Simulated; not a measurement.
The system is Fe.

```
Fe
1.0
     2.43416    0.00000    0.00000
    -1.21708    2.10804    0.00000
     0.00000    0.00000    3.84193
Fe
2
Direct
  0.66667 0.33333 0.75000
  0.33333 0.66667 0.25000
```

This isn't the form of Fe at room conditions, which is bcc.

Base run:

| Property | Result |
| --- | --- |
| Program | unnamed code |
| Functional | PBEsol |
| Potentials or basis | built-in PAW |
| Cutoff | 420 eV (not typed: the program's choice for these potentials) |
| k mesh | 10 × 10 × 6 |
| Occupations | fermi-dirac, width 0.05 eV |
| Spin | collinear spin, ferromagnetic start |
| Starting moments | [0.75, 0.75] μB |
| Fixed moment | 1.5 μB |

Its results: pressure 4.2 GPa; site moments Fe +0.75 μB.

After a change of settings the same cell gave: pressure 39.2 GPa; site moments Fe +2.22 μB. Which change was it?
A. fixed moment from 1.5 μB to 9 μB; moments at the start from [0.75, 0.75] to [4.5, 4.5]
B. fixed moment from 1.5 μB to 4.5 μB; moments at the start from [0.75, 0.75] to [2.25, 2.25]
C. fixed moment from 1.5 μB to 3 μB; moments at the start from [0.75, 0.75] to [1.5, 1.5]
D. fixed moment from 1.5 μB to 7.5 μB; moments at the start from [0.75, 0.75] to [3.75, 3.75]

B.

Caveats: the total moment is fixed, so each spin has its own Fermi level; the PAW data sets come from PBE, with cores solved anew for the run's functional, which leaves a small shift of forces and pressure; the thresholds are loose for stress; the pressure on the cell as given is tens of GPa (some runs).

Cost: 7 timed runs behind this (PBEsol single point; inputs of 2 atoms) needed 1.9 to 2.6 s of wall time each (median 2.1 s), on 2 threads of Arm Neoverse V1. Launch command: `dft run input.yaml --threads 2 --pin off --max-ram 5632MiB --backend cpu --events-out ev --progress --plain --runs-dir out`. The hosts were shared, so the times are rough. The program was a development build.
